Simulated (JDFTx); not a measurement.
Crystal: RuN.

```xyz
2
Lattice="0.0000 2.2821 2.2821 2.2821 0.0000 2.2821 2.2821 2.2821 0.0000" Properties=species:S:1:pos:R:3 pbc="T T T"
Ru    0.0000    0.0000    0.0000
N     1.1411    1.1411    1.1411
```

The cell comes from a database or a generator and needn't be the stable form of this composition.

* Program: JDFTx 1.7.0 (patched build)
* Task: single point
* Functional: PBE
* Potentials or basis: PseudoDojo-SR-PBE-0.5-standard
* Cutoff: 1143 eV
* Density cutoff: 9143 eV
* k mesh: 10 × 10 × 10
* Occupations: fermi-dirac, width 0.05 eV
* Spin: no spin polarisation

On this cell: pressure -2.2 GPa; largest force zero by symmetry; band gap on the k mesh none (metal or under the smearing width).

The same run follows on a disturbed copy (atoms moved at random, drawn with an rms of 0.05 Å):

```
Ru N
1.0
     0.00000    2.28214    2.28214
     2.28214    0.00000    2.28214
     2.28214    2.28214    0.00000
Ru N
1 1
Direct
  0.98410 0.00431 0.01264
  0.24401 0.26279 0.24652
```

What does the disturbed cell give?

The energy (extrapolated to zero smearing) moves by +6.3 meV/atom; pressure -2.0 GPa; largest force 0.546 eV/Å; band gap on the k mesh none (metal or under the smearing width).

Forces on the atoms (eV/Å):
```
Ru  -0.185 -0.141  0.494
N    0.185  0.141 -0.494
```

Stress tensor (GPa, compression positive):
```
-1.89 -3.16  0.89
-3.16 -1.87  1.18
 0.89  1.18 -2.15
```

Of two timed runs behind this (PBE single point; inputs of 2 atoms), the shorter took 76 s of wall time and the longer 13 min, on one thread of Arm Neoverse V1. Launch command: `jdftx -c 1 -i RuN.in -o RuN.out`. The hosts were shared, so the times are rough.
